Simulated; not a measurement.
How MgO converges under different mixers and occupations

MgO is taken as an experimental structure (space group Fm-3m), 2 atoms in the cell. Source: COD entry 1011116; the sample's temperature and pressure aren't taken into account, and it need not be the stable phase.

```
Mg O
1.0
     0.00000    2.10800    2.10800
     2.10800    0.00000    2.10800
     2.10800    2.10800    0.00000
Mg O
1 1
Direct
  0.00000 0.00000 0.00000
  0.50000 0.50000 0.50000
```

Site labels below count the atoms in this order, from 1.

Level of theory: development build ahead of 0.2.0, DFT, PBE, PAW, plane waves, scalar-relativistic.

```yaml
plane_wave_cutoff: 420 eV
k_point_mesh: 9×9×9 (Γ-centred)
occupations: Fermi–Dirac smearing, 0.03 eV
valence_electrons: 16
spin: off
```

The starting density is a sum of atomic densities corrected by a trained network, so it is already close to self-consistency.

Gaps of semilocal functionals run low against measured ones.

Command:
```sh
dft run input.yaml --threads 2 --pin off --max-ram 5120MiB --backend cpu --events-out ev --progress --plain --runs-dir out
```

Machine: 2 threads of Arm Neoverse V1 (shared host).

One run per row. The search for lower states is off throughout, and rows that name a mixer don't switch to direct minimisation unless they say so. “A, then B” is a new run with the settings A changed by B. Counts include iterations that the program adds to test a close or to solve more bands, and some failed runs stop two short of their limit.

| settings | iteration limit | outcome | wall time (s) | result against the default run |
| --- | --- | --- | --- | --- |
| default SCF settings | default | converged in 6 iterations | 0.77 | reference |
| Broyden, β 0.3, preconditioner LDOS | 70 | converged in 5 iterations | 1 | the same free energy |
| iteration limit 12 | 12 | converged in 5 iterations | 0.46 | the same free energy |
| one k-point (Gamma), no switch to direct minimisation | 70 | converged in 7 iterations | 0.28 | free energy shifted by +5436 meV/atom, pressure 76.2 GPa against 4.2 |
| 1 band beyond the filled ones | 70 | converged in 6 iterations | 0.46 | the same free energy |
| cutoff 600 eV | default | converged in 6 iterations | 0.59 | free energy shifted by -2.9 meV/atom |
| unknown mixer pulay2 | default | input refused | 0.03 | YAML parse error: error: line 19 column 24: unknown variant `pulay2`, expected one of auto, anderson, broyden, msr1 [...] |
| Gaussian smearing, width 0.15 eV | 70 | converged in 6 iterations | 0.48 | free energy unchanged, zero-width estimate unchanged |
| k-point mesh 5x5x5 | 70 | converged in 6 iterations | 0.34 | free energy shifted by +1.1 meV/atom |
| tetrahedron occupations | 70 | converged in 5 iterations | 0.45 | free energy unchanged, zero-width estimate unchanged |
| Gaussian smearing, width 0.05 eV | 70 | converged in 6 iterations | 0.49 | free energy unchanged, zero-width estimate unchanged |

With the default settings (MSR1 mixing, preconditioner none) the run converges, with a gap of 4.72 eV on the k-mesh. At the default threshold and band count the same state takes 5 iterations at best (“Broyden, β 0.3, preconditioner LDOS”) and 6 at worst (“default SCF settings”). 1 of 11 runs gave no result.
